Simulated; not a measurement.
## CuCl: band structure with HSE06

CuCl:

```
CELL_PARAMETERS angstrom
3.91000 0.00000 0.00000
-1.95500 3.38616 0.00000
0.00000 0.00000 6.42000
ATOMIC_POSITIONS crystal
Cu 0.66667 0.33333 0.50000
Cu 0.33333 0.66667 0.00000
Cl 0.66667 0.33333 0.88500
Cl 0.33333 0.66667 0.38500
```

```json
{
  "Program": "unnamed code",
  "Task": "band structure",
  "Functional": "HSE06",
  "Potentials or basis": "built-in PAW",
  "Cutoff": "420 eV (not typed: the program's choice for these potentials)",
  "k mesh": "6 × 6 × 4",
  "Occupations": "fermi-dirac, width 0.05 eV",
  "Spin": "no spin polarisation",
  "Path": "[[\"G\", \"M\", \"K\", \"G\", \"A\", \"L\", \"H\", \"A\"], [\"L\", \"M\"], [\"K\", \"H\"]]",
  "Points for each segment of the path": "4"
}
```

```
Pressure                : -1.8 GPa
Largest force           : 0.067 eV/Å
Band gap on the k mesh  : 2.30 eV, direct
Band gap along the path : 2.30 eV, direct
```

Forces on the atoms (eV/Å):
```
Cu   0.000  0.000  0.067
Cu   0.000  0.000  0.067
Cl   0.000  0.000 -0.067
Cl   0.000  0.000 -0.067
```

Stress tensor (GPa, compression positive):
```
-1.60  0.00  0.00
 0.00 -1.60  0.00
 0.00  0.00 -2.34
```

Levels at the corners of the path, in eV from the valence-band top:
```csv
point,band 23,band 24,band 25,band 26,band 27,band 28,band 29,band 30
Γ,-0.49,-0.23,0.00,0.00,2.30,4.52,8.42,8.61
M,-1.28,-1.22,-0.69,-0.66,5.20,5.78,6.48,7.57
K,-1.28,-1.08,-0.97,-0.97,6.39,6.59,6.59,8.18
Γ,-0.49,-0.23,0.00,0.00,2.30,4.52,8.42,8.61
A,-0.26,-0.26,-0.26,-0.26,3.94,3.94,7.64,7.64
L,-0.94,-0.94,-0.93,-0.93,5.13,5.13,7.12,7.12
H,-1.27,-1.27,-0.91,-0.91,6.23,6.23,7.45,7.45
A,-0.26,-0.26,-0.26,-0.26,3.94,3.94,7.64,7.64
L,-0.94,-0.94,-0.93,-0.93,5.13,5.13,7.12,7.12
M,-1.28,-1.22,-0.69,-0.66,5.20,5.78,6.48,7.57
K,-1.28,-1.08,-0.97,-0.97,6.39,6.59,6.59,8.18
H,-1.27,-1.27,-0.91,-0.91,6.23,6.23,7.45,7.45
```

It took 81 s on 1 × NVIDIA H100 80GB HBM3 with 2 threads of AMD EPYC 7R13 Processor (Zen 3) (shared host), peak memory 3.1 GiB.

Caveat: the PAW data sets come from PBE, with cores solved anew for the run's functional, which leaves a small shift of forces and pressure; the thresholds are loose for stress.
